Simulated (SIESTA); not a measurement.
# TiPt under changes of volume

One of the cells (16.261 Å³/atom); the others are scaled copies at fixed shape and fractional positions:

```xyz
2
Lattice="3.1920 0.0000 0.0000 0.0000 3.1920 0.0000 0.0000 0.0000 3.1920" Properties=species:S:1:pos:R:3 pbc="T T T"
Pt    0.0000    0.0000    0.0000
Ti    1.5960    1.5960    1.5960
```

- Program: SIESTA 5.4.2
- Functional: LDA
- Potentials or basis: PseudoDojo 0.4 standard (LDA files)
- Basis: DZP (energy shift 0.003 Ry; two zetas on semicore shells)
- Grid cutoff: 800 Ry
- Energy shift: 0.003 Ry
- k mesh: 8 × 8 × 8
- Occupations: fermi-dirac, width 0.05 eV
- Spin: no spin polarisation

| volume (Å³/atom) | energy over the lowest point (meV/atom) | pressure (GPa) |
| --- | --- | --- |
| 15.286 | 0.00 | -1.7 |
| 15.611 | 7.87 | -5.9 |
| 15.936 | ? | ? |
| 16.261 | 46.87 | -12.9 |
| 16.587 | 76.14 | -15.8 |
| 16.912 | 110.89 | -18.3 |
| 17.237 | 150.58 | -20.5 |

What does the run at 15.936 Å³/atom give?

Energy over the lowest point 23.81 meV/atom; pressure -9.6 GPa.

Worked out: A Birch-Murnaghan fit of order 3 (a polynomial in V^(-2/3)) to the other rows has its minimum at 15.16 Å³/atom, just outside them, with B0 = V·E''(V) = 218 GPa and B' = 4.8. It gives 23.83 meV/atom at 15.936 Å³/atom, against the run's 23.81, and -dE/dV = -9.7 GPa, against -9.6.

Energies are extrapolated to zero smearing.

Caveats: short orbitals over semicore shells can move pressures by several GPa; the basis of atomic orbitals isn't converged, which shifts pressures, moduli and gaps.

Cost: 7 timed runs behind this (LDA single point; inputs of 2 atoms) took 72 to 83 s of wall time each (median 74 s), on one thread of Arm Neoverse V1. Launch command: `siesta TiPt.fdf > TiPt.out 2>&1`. The hosts were shared with other jobs, which can slow a run.
